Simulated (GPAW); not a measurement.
Write an ASE script for GPAW 26.7.0 that does the following.

```
Task                : single point
Functional          : PBE
Potentials or basis : GPAW PAW data sets (gpaw-data 1.2.1)
Cutoff              : 600 eV
Basis               : pw
k mesh              : 8 × 8 × 8
Occupations         : gaussian, width 0.017 eV
Spin                : no spin polarisation
Maxiter             : 150
```

The system is HgS.

```
Hg S
1.0
     0.00000    2.79076    2.79076
     2.79076    0.00000    2.79076
     2.79076    2.79076    0.00000
Hg S
1 1
Direct
  0.00000 0.00000 0.00000
  0.50000 0.50000 0.50000
```

Measurements of this composition are mostly on another form, of space group No. 152.

One way to write it, as run:

run.py

```python
from ase import Atoms
from ase.dft.bandgap import bandgap
from ase.io import write
from ase.units import Bohr, GPa
from gpaw import GPAW, PW
from gpaw.elf import elf_from_dft_calculation

atoms = Atoms(['Hg', 'S'],
              cell=[[0.0, 2.790765, 2.790765],
                    [2.790765, 0.0, 2.790765],
                    [2.790765, 2.790765, 0.0]],
              scaled_positions=[[0.0, 0.0, 0.0],
                                [0.5, 0.5, 0.5]],
              pbc=True)

calc = GPAW(mode=PW(600),
            xc='PBE',
            kpts={'size': (8, 8, 8), 'gamma': True},
            occupations={'name': 'methfessel-paxton', 'order': 0, 'width': 0.017},
            nbands=18,
            convergence={'density': 1e-05, 'energy': 1e-05},
            maxiter=150,
            txt='gpaw.txt')
atoms.calc = calc
energy = atoms.get_potential_energy()
forces = atoms.get_forces()
stress = atoms.get_stress()
calc.write('gs.gpw')
write('result.traj', atoms)
print(f'Energy: {energy:.6f} eV')
print('Forces (eV/A):')
print(forces.round(4))
print('Stress (GPa):', (stress / GPa).round(3))
print('Fermi level:', round(calc.get_fermi_level(), 4), 'eV')
print(f'Gap: {bandgap(calc)[0]:.4f} eV, direct: {bandgap(calc, direct=True)[0]:.4f} eV')

# fields on the real-space grid
write('density.cube', atoms, data=calc.get_pseudo_density() * Bohr**3)
write('potential.cube', atoms, data=calc.get_electrostatic_potential())
write('elf.cube', atoms, data=elf_from_dft_calculation(calc).data)
```

Potentials or basis: GPAW PAW data sets (gpaw-data 1.2.1), pw.

Run with:

```sh
$ OMP_NUM_THREADS=1 python run.py
```

It gave:

The pressure is -0.3 GPa. The band gap on the k mesh is none (metal or under the smearing width).

Wall time 14 s on 1 thread of Arm Neoverse V2, with other jobs on the host, peak memory 0.16 GiB.
